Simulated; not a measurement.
Runs of the program on NiI2. It takes space group R-3m (No. 166, trigonal). The conventional cell has a = 3.892 Å, b = 3.892 Å, c = 19.634 Å, α = 90.00°, β = 90.00°, γ = 120.00°. I (site symmetry 3m) has 3 Ni at 2.78 Å as nearest neighbours. Ni (site symmetry -3m) is surrounded by 6 I at 2.78 Å.

| level | gap on the mesh (eV) | pressure (GPa) | moment (μB) | relaxed volume (Å³/atom) |
| --- | --- | --- | --- | --- |
| PBE | (a) | 0.0 | (b) | 34.49 |
| PBE+D3(BJ) | 0.03 | 0.0 | 1.97 | 28.35 |
| PBE+D4 | 0.03 | 0.0 | 1.97 | 28.34 |
| PBE+D3(BJ)-ATM | 0.06 | 0.0 | 1.97 | 28.64 |

Alike in all rows: task relaxation of cell and atoms; potentials or basis built-in PAW; spin collinear, ferromagnetic start; cell relaxed; k mesh 8 × 8 × 8; cutoff (eV) 420; smearing fermi-dirac 0.05 eV.

**Question.** Estimate the missing entries.

**Answer.** (a) 0.34; (b) 2.00.

Caveats: the plane-wave basis is chosen anew once the cell has moved, so the energies of steps on either side of that aren't comparable; spin-orbit coupling is left out, which moves the levels of the heavy elements; the volume moved by over 15 % (some runs).

A k mesh can miss the band edges, and the runs leave out spin-orbit coupling on I.

Time and hardware: 4 timed runs behind this (inputs of 3 atoms) took 25 to 61 s of wall time each, on 2 threads of AMD EPYC 9R45 (Zen 5). Among them: PBE+D3(BJ) cell relaxation, 25 s; PBE+D4 cell relaxation, 28 s; PBE cell relaxation, 61 s. This isn't a like-for-like benchmark. The hosts were shared, and the program was a development build.
